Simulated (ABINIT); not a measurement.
Crystal: ScF3.

```xyz
4
Lattice="4.0125 0.0000 0.0000 0.0000 4.0125 0.0000 0.0000 0.0000 4.0125" Properties=species:S:1:pos:R:3 pbc="T T T"
Sc    0.0000    0.0000    0.0000
F     0.0000    0.0000    2.0062
F     0.0000    2.0062    0.0000
F     2.0062    0.0000    0.0000
```

Base run:

| Item | Value |
| --- | --- |
| Program | ABINIT 10.8.3 (patched build) |
| Functional | PBEsol |
| Potentials or basis | PseudoDojo NC SR PBEsol v0.4.1 standard |
| Cutoff | 980 eV |
| k mesh | 5 × 5 × 5 |
| Occupations | fermi-dirac, width 0.05 eV |
| Spin | no spin polarisation |

Its results: band gap on the k mesh 6.37 eV, indirect (least direct gap 6.86 eV).

**Question.** The run is repeated on the same cell with these changes: functional from PBEsol to PBE; potentials or basis from PseudoDojo NC SR PBEsol v0.4.1 standard to PseudoDojo NC SR PBE v0.4.1 standard. What comes out?

**Answer.** Band gap on the k mesh 6.43 eV, indirect (least direct gap 6.91 eV).

Caveats: an odd mesh through Γ misses points on the zone boundary, where band edges often lie.

Wall times with 4 atoms in the input: PBEsol single point, 12 s on 4 MPI ranks of Arm Neoverse V2; PBE single point, 13 s on 4 MPI ranks of Arm Neoverse V1. Launch command: `mpirun --bind-to none -np 4 abinit run.abi > log 2>&1`. This isn't a like-for-like benchmark. The hosts were shared with other jobs.
